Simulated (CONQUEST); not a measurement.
## TaS2 in CONQUEST: convergence with k mesh

TaS2:

```
CELL_PARAMETERS angstrom
3.33852 0.00000 0.00000
0.00000 5.78249 0.00000
0.00000 0.00000 12.55107
ATOMIC_POSITIONS crystal
Ta 0.49496 0.49981 0.25113
Ta 0.99496 0.99981 0.25113
Ta 0.00008 0.00067 0.74976
Ta 0.50008 0.50067 0.74976
S 0.00089 0.66510 0.62664
S 0.50089 0.16510 0.62664
S 0.49989 0.83472 0.12560
S 0.99989 0.33472 0.12560
S 0.00692 0.33206 0.37411
S 0.50692 0.83206 0.37411
S 0.00140 0.66519 0.87395
S 0.50140 0.16519 0.87395
```

The cell is a database's computed one.

The cell isn't the ideal one: atoms moved at random.

```yaml
Program: CONQUEST 1.3
Task: convergence study
Functional: PBE
Potentials_or_basis: PseudoDojo NC PBE, SZP, grid cutoff 120 Ha
k_mesh: 1 × 1 × 1
Occupations: fermi-dirac, width 0.05 eV
Spin: no spin polarisation
```

These are the settings of the first run; the series varies k mesh, with any setting tied to it.

Hardware: 1 thread of AMD EPYC 9R45 96-Core Processor (Zen 5), with other jobs on the host.

```
    k mesh  energy less the tightest run, at zero smearing (meV/atom)  pressure (GPa)  largest force (eV/Å)  gap on the mesh (eV)  SCF cycles  CPU time (s)  peak memory (GiB)
 1 × 1 × 1                                                     927.93            7.84                     -                 0.839          17            36                1.1
 2 × 1 × 1                                                      73.28            3.58                 1.103                 0.060          13            33                1.1
 3 × 2 × 1                                                      16.43            3.55                 0.783                 0.000          16            38                1.1
 4 × 2 × 1                                                      20.73            3.57                 0.837                 0.000          15            38                1.1
 5 × 3 × 2                                                      -4.28            2.92                 0.775                 0.000          15            47                1.1
 6 × 4 × 2                                                       1.34            3.05                 0.858                 0.000          15            58                1.1
 7 × 4 × 2                                                       1.19            3.06                 0.848                 0.000          14            58                1.1
 8 × 5 × 3                                                      -0.22            3.01                 0.822                 0.000          15            74                1.1
10 × 6 × 3                                                       1.04            3.03                 0.836                 0.000          15           100                1.1
12 × 7 × 3                                                       0.00            3.01                 0.828                 0.000          14           110                1.1
```

Against the tightest run, the pressure stays within 0.1 GPa from 5 × 3 × 2 on; the gap on the mesh stays within 0.01 eV from 3 × 2 × 1 on. Not settled before the last step: the energy (to 1 meV/atom), the largest force (to 0.005 eV/Å). Meshes of other sizes hit other points, so gaps and Fermi surfaces needn't settle smoothly. The tightest run that finished is the yardstick and may itself not be fully converged.

Caveat, for the tightest run too: the atomic basis is small; the basis of atomic orbitals isn't converged, which shifts pressures, moduli and gaps. Spin-orbit coupling is left out, which matters for the levels of Ta.
